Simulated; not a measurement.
**ZrAl3: further runs on the relaxed cell**

An exercise on one series of results from a longer session: the logs are not shown, and one member is left open.

Computed with an electronic-structure code (DFT PBE, scalar-relativistic, plane waves, PAW, unless a step's input says otherwise).

1 further run of the same task is left out (set aside as unsound or not needed).

## Starting point

The structure is cubic, space group Pm-3m (No. 221). The conventional cell has a = 4.105 Å, b = 4.105 Å, c = 4.105 Å, α = 90.00°, β = 90.00°, γ = 90.00°. Zr (site symmetry m-3m) is surrounded by 12 Al at 2.90 Å. Al (site symmetry 4/mmm) has 8 Al at 2.90 Å and 4 Zr at 2.90 Å as nearest neighbours.

Coordinates:

```
Zr Al
1.0
     4.10462    0.00000    0.00000
     0.00000    4.10462    0.00000
     0.00000    0.00000    4.10462
Zr Al
1 3
Cartesian
  0.0000 0.0000 0.0000
  0.0000 2.0523 2.0523
  2.0523 0.0000 2.0523
  2.0523 2.0523 0.0000
```

It goes back to an entry of the Materials Project, which need not be the stable form.

This cell was relaxed beforehand with the same method: volume 17.29 Å³/atom, gap on the mesh none (metal).

Set-up of the first run:

input.yaml

```yaml
crystal:
  lattice:
    - [4.1046194887, 0.0, 0.0]
    - [0.0, 4.1046194887, 0.0]
    - [0.0, 0.0, 4.1046194887]
  atoms:
    - { symbol: Zr, position: [0.0, 0.0, 0.0] }
    - { symbol: Al, position: [0.0, 0.5, 0.5] }
    - { symbol: Al, position: [0.5, 0.0, 0.5] }
    - { symbol: Al, position: [0.5, 0.5, 0.0] }
basis:
  ecutwfc: 420
kpoints:
  mp_grid: { grid: [10, 10, 10] }
  band_path:
    path:
      - [[0.0, 0.0, 0.0], [0.0, 0.5, 0.0], [0.5, 0.5, 0.0], [0.0, 0.0, 0.0], [0.5, 0.5, 0.5], [0.0, 0.5, 0.0]]
      - [[0.5, 0.5, 0.5], [0.5, 0.5, 0.0]]
    npoints: 14
hamiltonian:
  xc: pbe
scf:
  occupations: { method: gaussian, width: 0.1 }
  n_extra_bands: 10
output:
  forces: true
  stress: true
  eigenvalues: true
  populations: true
  dos: { projected: true, de: 0.02, nscf_kmesh: { grid: [15, 15, 15] } }
  bader: true
  write_density: true
  write_potential: true
  elf: true
  volumetric_format: npy
```

On the command line:

```bash
$ dft run input.yaml --threads 1 --pin off --max-ram 2560MiB --backend cpu --events-out ev --progress --plain --runs-dir out
```

Among the steps run: Electronic structure at the relaxed geometry; The cell as listed, for comparison; Point at V/V0 = 0.97; The cell scaled to 1.03 of its volume; The cell scaled to 0.94 of its volume; Point at V/V0 = 1.06; The cell scaled to 0.91 of its volume; The cell scaled to 1.10 of its volume; The cell scaled to 0.88 of its volume.

One of the session's tables, all rows but one given; the rest of the session is left out.

It belongs to the step «Fit of the equation of state». 

| volume (Å³/atom) | energy above the lowest point (meV/atom) | pressure (GPa) |
| --- | --- | --- |
| 15.214 | 98.7 | 17.00 |
| 15.733 | 52.4 | 11.72 |
| 16.251 | 22.0 | 7.20 |
| 16.770 | ? | ? |
| 17.289 | 0.0 | -0.03 |
| 17.807 | 4.9 | -2.90 |
| 18.326 | 18.5 | -5.35 |
| 19.017 | 47.7 | -8.05 |

**Question.** Estimate the row for volume (Å³/atom) = 16.770.

Worked estimate for «energy above the lowest point (meV/atom)». A straight line through the neighbours (16.251, 22.0) and (17.289, 0.0) gives 22.0 + (0.0 − 22.0) × (16.770 − 16.251) / (17.289 − 16.251) = 11.0; a parabola fitted to 4 rows on both sides gives 5.1.

The run gave: energy above the lowest point (meV/atom): 5.1; pressure (GPa): 3.31. In «energy above the lowest point (meV/atom)» the line misses by +5.9 and the parabola by 0.0.

Wall time of the runs with 4 atoms in the input, where recorded: PBE single point (9 runs), 5.8 to 65 s each; PBE cell relaxation, 28 s. They ran on one thread (processor not recorded). The times give a sense of scale, and aren't a controlled comparison. The program was a development build.
